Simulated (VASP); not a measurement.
Write the native input for VASP 6.6.1 that does the following.

```yaml
Task: Wannier functions by SCDM
Functional: PBE
Potentials_or_basis: VASP PAW PBE potentials, release 64 (Cd, O)
Cutoff: 520 eV
k_mesh: 4 × 4 × 3
Occupations: gaussian, width 0.02 eV
Spin: no spin polarisation
Further_INCAR_settings: ALGO = Normal; EDIFF = 1e-06; ISYM = -1
```

CdO:

```
CELL_PARAMETERS angstrom
3.64389 0.00000 0.00000
-1.82195 3.15571 0.00000
0.00000 0.00000 5.72849
ATOMIC_POSITIONS crystal
Cd 0.33333 0.66667 0.99866
Cd 0.66667 0.33333 0.49866
O 0.33333 0.66667 0.38624
O 0.66667 0.33333 0.88624
```

Measurements of this composition are mostly on another form, of space group No. 225.

The input as run:

POSCAR

```
CdO
1.0
    3.6438946123      0.0000000000      0.0000000000
   -1.8219473062      3.1557053030      0.0000000000
    0.0000000000      0.0000000000      5.7284941100
Cd O
2 2
Direct
    0.3333333333      0.6666666667      0.9986615200
    0.6666666667      0.3333333333      0.4986615200
    0.3333333333      0.6666666667      0.3862384800
    0.6666666667      0.3333333333      0.8862384800
```

INCAR.step1

```
SYSTEM = CdO
  PREC = Accurate
  ENCUT = 520
  EDIFF = 1E-6
  ISMEAR = 0
  SIGMA = 0.02
  LREAL = .FALSE.
  LASPH = .TRUE.
  NELM = 80
  ALGO = Normal
  ISIF = 2
  LWAVE = .TRUE.
  LCHARG = .TRUE.
  GGA = PE
```

INCAR.step2

```
SYSTEM = CdO
  PREC = Accurate
  ENCUT = 520
  EDIFF = 1E-6
  ISMEAR = 0
  SIGMA = 0.02
  LREAL = .FALSE.
  LASPH = .TRUE.
  NELM = 80
  ALGO = Normal
  ISIF = 2
  LWAVE = .FALSE.
  LCHARG = .FALSE.
  GGA = PE
  ISTART = 1
  ICHARG = 11
  ISYM = -1
  NUM_WANN = 18
  LSCDM = .TRUE.
```

KPOINTS

```
regular mesh
0
G
  4 4 3
  0 0 0
```

KPOINTS_OPT

```
path GMKGALHA,LM,KH
12
line-mode
reciprocal
 0.0000000000  0.0000000000  0.0000000000  G
 0.5000000000  0.0000000000  0.0000000000  M

 0.5000000000  0.0000000000  0.0000000000  M
 0.3333333333  0.3333333333  0.0000000000  K

 0.3333333333  0.3333333333  0.0000000000  K
 0.0000000000  0.0000000000  0.0000000000  G

 0.0000000000  0.0000000000  0.0000000000  G
 0.0000000000  0.0000000000  0.5000000000  A

 0.0000000000  0.0000000000  0.5000000000  A
 0.5000000000  0.0000000000  0.5000000000  L

 0.5000000000  0.0000000000  0.5000000000  L
 0.3333333333  0.3333333333  0.5000000000  H

 0.3333333333  0.3333333333  0.5000000000  H
 0.0000000000  0.0000000000  0.5000000000  A

 0.5000000000  0.0000000000  0.5000000000  L
 0.5000000000  0.0000000000  0.0000000000  M

 0.3333333333  0.3333333333  0.0000000000  K
 0.3333333333  0.3333333333  0.5000000000  H
```

KPOINTS_WAN

```
path GMKGALHA,LM,KH
12
line-mode
reciprocal
 0.0000000000  0.0000000000  0.0000000000  G
 0.5000000000  0.0000000000  0.0000000000  M

 0.5000000000  0.0000000000  0.0000000000  M
 0.3333333333  0.3333333333  0.0000000000  K

 0.3333333333  0.3333333333  0.0000000000  K
 0.0000000000  0.0000000000  0.0000000000  G

 0.0000000000  0.0000000000  0.0000000000  G
 0.0000000000  0.0000000000  0.5000000000  A

 0.0000000000  0.0000000000  0.5000000000  A
 0.5000000000  0.0000000000  0.5000000000  L

 0.5000000000  0.0000000000  0.5000000000  L
 0.3333333333  0.3333333333  0.5000000000  H

 0.3333333333  0.3333333333  0.5000000000  H
 0.0000000000  0.0000000000  0.5000000000  A

 0.5000000000  0.0000000000  0.5000000000  L
 0.5000000000  0.0000000000  0.0000000000  M

 0.3333333333  0.3333333333  0.0000000000  K
 0.3333333333  0.3333333333  0.5000000000  H
```

Potentials or basis: VASP PAW PBE potentials, release 64 (Cd, O).

The run is started by

```console
$ cat potpaw_PBE.64/Cd/POTCAR potpaw_PBE.64/O/POTCAR > POTCAR
$ cp INCAR.step1 INCAR
$ mpirun -np 1 vasp_std > vasp.out
$ cp INCAR.step2 INCAR
$ mpirun -np 1 vasp_std > vasp.out
```

It gave:

The band gap along the path is none (metal or under the smearing width).

Caveat: the k mesh is coarse (spacing up to 0.50 Å⁻¹), so the values aren't converged.

Wall time 46 s on 1 thread of Intel(R) Xeon(R) 6975P-C (Granite Rapids), with other jobs on the host, peak memory 0.23 GiB.
